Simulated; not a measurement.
## Two runs on LiIn

The cell is COD entry 1539527, as deposited and not checked against the literature; nothing was relaxed. It is an old determination, and later ones may differ. The listed cell was then made from it by scaling, straining or moving an atom.

First run: DFT, PBE, PAW with the program's default frozen-core files, scalar-relativistic.

Command: `dft run input.yaml --threads 1 --pin off --max-ram 4096MiB --backend cpu --events-out ev --progress --plain --runs-dir out` The run took 11 s on 1 thread of Intel(R) Xeon(R) Processor @ 2.70GHz, with other jobs on the host, peak memory 0.48 GiB.

```yaml
crystal:
  lattice:
    - [-0.050895, 3.3675525, 3.3675525]
    - [3.3675525, -0.050895, 3.3675525]
    - [3.3675525, 3.3675525, -0.050895]
  atoms:
    - { symbol: Li, position: [0.0, 0.0, 0.0] }
    - { symbol: Li, position: [0.25, 0.25, 0.25] }
    - { symbol: In, position: [0.5, 0.5, 0.5] }
    - { symbol: In, position: [0.75, 0.75, 0.75] }
kpoints:
  mp_grid: { grid: [9, 9, 9] }
scf:
  occupations: { method: fermi_dirac, width: 0.03 }
hamiltonian:
  xc: pbe
  pseudopotentials: { kind: paw }
output:
  forces: true
  stress: true
  eigenvalues: true
  efg: { contact_densities: true }
  write_density: true
  write_potential: true
  elf: true
  volumetric_format: npy
```

Result: converged; pressure 1.86 GPa; largest force 0.096 eV/Å; no gap on the k mesh; 7 SCF iterations.

No spin–orbit coupling, which matters for the heavy atoms here.

The input is then changed:

```diff
@@ -15,5 +15,5 @@
 hamiltonian:
   xc: pbe
-  pseudopotentials: { kind: paw }
+  pseudopotentials: { kind: paw_fr }
 output:
   forces: true
@@ -21,7 +21,6 @@
   eigenvalues: true
   efg: { contact_densities: true }
-  write_density: true
-  write_potential: true
-  elf: true
-  volumetric_format: npy
+magnetization:
+  noncollinear: true
+  spin_orbit: true
```

**Question.** What does the second run give?

**Answer.** It converged; pressure 1.76 GPa; largest force 0.092 eV/Å; no gap on the k mesh; 7 SCF iterations.
